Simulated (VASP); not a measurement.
CuAu3:

```
Au Cu
1.0
     3.98000    0.00000    0.00000
     0.00000    3.98000    0.00000
     0.00000    0.00000    3.98000
Au Cu
3 1
Direct
  0.50000 0.50000 0.00000
  0.50000 0.00000 0.50000
  0.00000 0.50000 0.50000
  0.00000 0.00000 0.00000
```

| Property | Result |
| --- | --- |
| Program | VASP 6.6.1 |
| Task | single point |
| Functional | PBE |
| Potentials or basis | VASP PAW PBE potentials, release 64 (Au, Cu) |
| Cutoff | 520 eV |
| k mesh | 7 × 7 × 7 |
| Occupations | fermi-dirac, width 0.05 eV |
| Spin | no spin polarisation |

On this cell: pressure 7.6 GPa; largest force zero by symmetry; band gap on the k mesh none (metal or under the smearing width).

The same run follows on a disturbed copy (atoms moved at random, drawn with an rms of 0.05 Å):

```xyz
4
Lattice="3.9800 0.0000 0.0000 0.0000 3.9800 0.0000 0.0000 0.0000 3.9800" Properties=species:S:1:pos:R:3 pbc="T T T"
Au    2.0776    1.9893   -0.0131
Au    1.9556   -0.0263    1.9586
Au    0.0194    1.9762    1.9259
Cu    0.0041    0.0183    0.0332
```

Task: What does the disturbed cell give?

Result: The energy (extrapolated to zero smearing) moves by +12.6 meV/atom; pressure 8.2 GPa; largest force 0.677 eV/Å; band gap on the k mesh none (metal or under the smearing width).

Forces on the atoms (eV/Å):
```
Au  -0.465 -0.097 -0.482
Au   0.267  0.208  0.305
Au   0.110 -0.021  0.512
Cu   0.088 -0.091 -0.335
```

Stress tensor (GPa, compression positive):
```
 8.18 -0.12  0.46
-0.12  8.20  0.13
 0.46  0.13  8.18
```

Time and hardware: of two timed runs behind this (PBE single point; inputs of 4 atoms), the shorter took 60 s of wall time and the longer 4.8 min, on one MPI rank of Intel Xeon Platinum 8488C (Sapphire Rapids). Launch command: `mpirun -np 1 vasp_std > vasp.out`. The hosts were shared with other jobs, which can slow a run.
